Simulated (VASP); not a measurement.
## ZrH: equation of state with PBE

ZrH:

```xyz
4
Lattice="3.2428 0.0000 0.0000 0.0000 3.2428 0.0000 0.0000 0.0000 4.9480" Properties=species:S:1:pos:R:3 pbc="T T T"
Zr    1.6214    0.0000    2.4740
Zr    0.0000    1.6214    0.0000
H     0.0000    0.0000    1.2370
H     0.0000    0.0000    3.7110
```

```yaml
Program: VASP 6.6.1
Task: equation of state
Functional: PBE
Potentials_or_basis: VASP PAW PBE potentials, release 64 (Zr_sv, H)
Cutoff: 520 eV
k_mesh: 8 × 8 × 6
Occupations: fermi-dirac, width 0.05 eV
Spin: no spin polarisation
```

```yaml
Equilibrium_volume: 13.13 Å³/atom
Bulk_modulus_at_fixed_shape_and_positions: 115 GPa
Pressure_derivative_of_the_bulk_modulus: 3.8
```

Energy against volume, from the lowest point:
```tsv
volume (Å³/atom)	energy (meV/atom)
12.227	24.70
12.488	11.91
12.748	3.83
13.008	0.00
13.268	0.05
13.528	3.62
13.788	10.39
```

All runs of the series together: 4.5 min on 1 thread of Intel(R) Xeon(R) Platinum 8488C (Sapphire Rapids), on a shared host.

Caveat: the cell was scaled at fixed shape and fractional positions, which overstates the stiffness of a crystal with free parameters, most of all of layers and chains.
